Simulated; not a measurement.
# RbCl across functionals

```
Rb Cl
1.0
     3.74200    0.00000    0.00000
     0.00000    3.74200    0.00000
     0.00000    0.00000    3.74200
Rb Cl
1 1
Cartesian
  0.0000 0.0000 0.0000
  1.8710 1.8710 1.8710
```

Atom numbers follow the list: Rb1, Cl2.

Conventional cell: a = 3.742 Å, b = 3.742 Å, c = 3.742 Å, α = 90.00°, β = 90.00°, γ = 90.00°. Rb (atom 1) has 8 Cl at 3.24 Å as nearest neighbours. Cl (atom 2) is surrounded by 8 Rb at 3.24 Å.

The geometry is COD entry 1011313, unchecked; take it as a test cell.

One fixed cell is solved with several functionals by PAW with the default files, scalar-relativistically. A positive pressure means that the functional wants a larger cell.

The PAW files were made with PBE; their cores are remade for each functional.

Numerical set-up: a Γ-centred 7×7×7 k mesh, Fermi–Dirac smearing of 0.02 eV, cutoff 420 eV, no spin polarisation.

Cutoffs: PBE 420 eV, LDA 420 eV, PBEsol 420 eV, r²SCAN 500 eV.

(1) Order the settings by the pressure that they give at this fixed cell, lowest first.
A. LDA
B. r²SCAN
C. PBE
D. PBEsol

Answers

(1) A (1.00 GPa), D (3.07 GPa), B (4.47 GPa), C (5.46 GPa).

Time and hardware: 4 timed runs behind this (inputs of 2 atoms) took 1.5 to 8.1 s of wall time each, on one thread of Intel Xeon 6975P-C (Granite Rapids), where recorded. Some hosts were shared, so the times are rough. The program was a development build.
